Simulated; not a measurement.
# GdHO2: Bi on a Gd site

Computed with a plane-wave PAW code (scalar-relativistic, PAW set soft_2): r2SCAN, collinear spin, 500 eV cutoff, k-mesh 2×2×2 shifted by half a step.

The relaxed host crystal (Kohn–Sham gap 4.16 eV):

```
Gd H O
1.0
     4.34284    0.00000    0.00251
     0.00000    3.71103    0.00000
    -1.95230    0.00000    5.75844
Gd H O
2 2 4
Direct
  0.33269 0.75000 0.19007
  0.66731 0.25000 0.80993
  0.98009 0.75000 0.57484
  0.01991 0.25000 0.42516
  0.76427 0.75000 0.04712
  0.23573 0.25000 0.95288
  0.75318 0.75000 0.56133
  0.24682 0.25000 0.43867
```

Supercell of 16 atoms, rows of the matrix [[1,1,0],[1,-1,0],[0,0,-1]] times the cell vectors; Bi on a Gd site at (0.333, 0.750, 0.190) in fractions of the cell above. Atoms are relaxed at the host's cell, from a start shaken by 0.03 Å near the defect. The cell loses 1 of its 4 Gd, so this is a heavily doped crystal.

**Question.** How does the lattice relax around the defect, and where do the electrons go?

**Answer.** Distances from the Bi atom (Å), by shell of the perfect crystal:

```
shell      perfect crystal    relaxed, charge 0
  4 O  2.31 (2.30 to 2.34)  2.28 (2.22 to 2.39)
  1 O                 2.41                 2.58
  2 O                 2.50  2.77 (2.70 to 2.83)
```

```json
{"charge": "0", "moment of the cell (μB)": "21.00", "moment on Bi (μB)": "0.00", "gap of the cell on the mesh (eV)": "4.23", "carriers": "none in the bands"}
```

On this mesh the host's own supercell has a gap of 4.89 eV.

Formation energy of the neutral defect: 6.40 eV, taking atoms from and to the elements' standard states (no corrections for gases), so it belongs to those chemical potentials alone.

Caveats: Gd without a U keeps its half-filled shell, but its 4f levels lie too near the Fermi level; open f or d shells may hold a state above the lowest; semilocal functionals make gaps too small, which shifts levels too; small supercell, so energies and levels can be off by tenths of an eV; one random start near the defect, so other minima are possible.

Timing: 4 of the runs behind this (inputs of 8 to 16 atoms) needed 7.8 s to 2.1 min of wall time each, on 8 threads of Arm Neoverse V2. For example: r2SCAN single point (16 atoms), 7.8 s; r2SCAN cell relaxation (8 atoms), 89 s; r2SCAN relaxation (16 atoms), 2.1 min. Launch command: `dft run input.yaml --threads 8 --pin off --max-ram 14336MiB --backend cpu --events-out ev --progress --plain --runs-dir out`. This isn't a like-for-like benchmark. The machines were shared, so the times are rough. The program was a development build.
